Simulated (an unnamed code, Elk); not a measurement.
# ScH₂: levels with and without spin–orbit coupling

```xyz
3
Lattice="0.0000 2.3916 2.3916 2.3916 0.0000 2.3916 2.3916 2.3916 0.0000" Properties=species:S:1:pos:R:3 pbc="T T T"
Sc    0.0000    0.0000    0.0000
H     1.1958    1.1958    1.1958
H     3.5874    3.5874    3.5874
```

Atoms are numbered in the order listed.

The cell is COD entry 9009038, as deposited and not checked against the literature; nothing was relaxed.

Spin polarisation is left out, and whether a magnetic state lies lower isn't shown here.

All numbers are computed: DFT, PBE, all-electron APW+lo, Dirac cores, scalar-relativistic bands (Elk 11.2.3 with local patches); DFT, PBE, all-electron APW+lo, Dirac cores, scalar-relativistic bands with second-variational spin-orbit coupling (Elk 11.2.3 with local patches).

Numerical set-up: a Γ-centred 10×10×10 k mesh, Fermi–Dirac smearing of 0.0136 eV, R·Kmax = 8 on the mean sphere radius, lmax = 10, no spin polarisation; the unnamed code's LAPW agrees with Elk's plain run of this crystal in finding no gap (where the two part, Elk's levels and gaps are left out).

Levels between -6 and 4 eV, each run counted from its own valence-band top where it has a gap, else its Fermi level. Scalar levels are listed once for both spins; with the coupling every spinor state is counted. Levels near the edges of the range can cross them.

**Question.** At Γ (0.000, 0.000, 0.000) the scalar-relativistic levels are 0.00, 0.87 (×3), 2.57 (×2). What are they with spin–orbit coupling?

**Answer.** 0.00 (×2), 0.87 (×4), 0.89 (×2), 2.57 (×4).

**Question.** At K (0.375, 0.375, 0.750) the scalar-relativistic levels are -4.96, -4.61, -1.20, 2.48, 3.09. What are they with spin–orbit coupling?

**Answer.** -4.96 (×2), -4.61 (×2), -1.20 (×2), 2.48 (×2), 3.09 (×2).

Wall-clock times with 3 atoms in the input: unnamed code, 7 s, on one thread (processor not recorded). Each time covers all that its run computed. The unnamed code was a development build.
